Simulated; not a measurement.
**Straining ZrS**

These are results of DFT PBEsol, scalar-relativistic, plane waves, PAW, not measurements. (420 eV cutoff, 14×14×10 k-mesh, Gaussian smearing of 0.10 eV, no spin polarisation)

Starting point, cell and atoms relaxed:

```
Zr S
1.0
     2.58308    2.58308    0.00000
    -2.58308    2.58308    0.00000
     0.00000    0.00000    5.16615
Zr S
2 2
Direct
  0.00000 0.00000 0.00000
  0.50000 0.50000 0.50000
  0.50000 0.50000 0.00000
  0.00000 0.00000 0.50000
```

Deformation: uniaxial strain along a, with the lengths of b and c and the atoms relaxed and the angles held, all within the symmetry that the strain leaves. Energies are extrapolated to zero smearing. On this cell's mesh the reference holds a stress of up to 0.43 GPa.

| strain (%) | ΔE (meV/atom) | a (Å) | b (Å) | c (Å) |
| --- | --- | --- | --- | --- |
| -3.0 | 4.3 | 3.543 | 3.742 | 5.166 |
| -2.0 | 1.9 | 3.580 | 3.714 | 5.164 |
| -1.0 | 0.5 | 3.616 | 3.685 | 5.161 |
| +0.0 | 0.0 | 3.653 | 3.653 | 5.166 |
| +1.0 | 0.3 | 3.690 | 3.628 | 5.158 |
| +2.0 | 1.6 | 3.726 | 3.600 | 5.157 |
| +3.0 | 3.7 | 3.763 | 3.574 | 5.155 |

(1) What stiffness (1/V) d²E/dε² at zero strain does a cubic fit over all points give?

(2) How does the free axis b answer a small strain?

Results:

(1) A cubic fit gives (1/V) d²E/dε² = 84 GPa at zero strain (Young's modulus along this axis, angles held).

(2) Between the innermost points its strain is -0.78 times the applied one.

Cost: 7 runs of about 20 core-minutes in all, on Arm Neoverse V1 (shared hosts).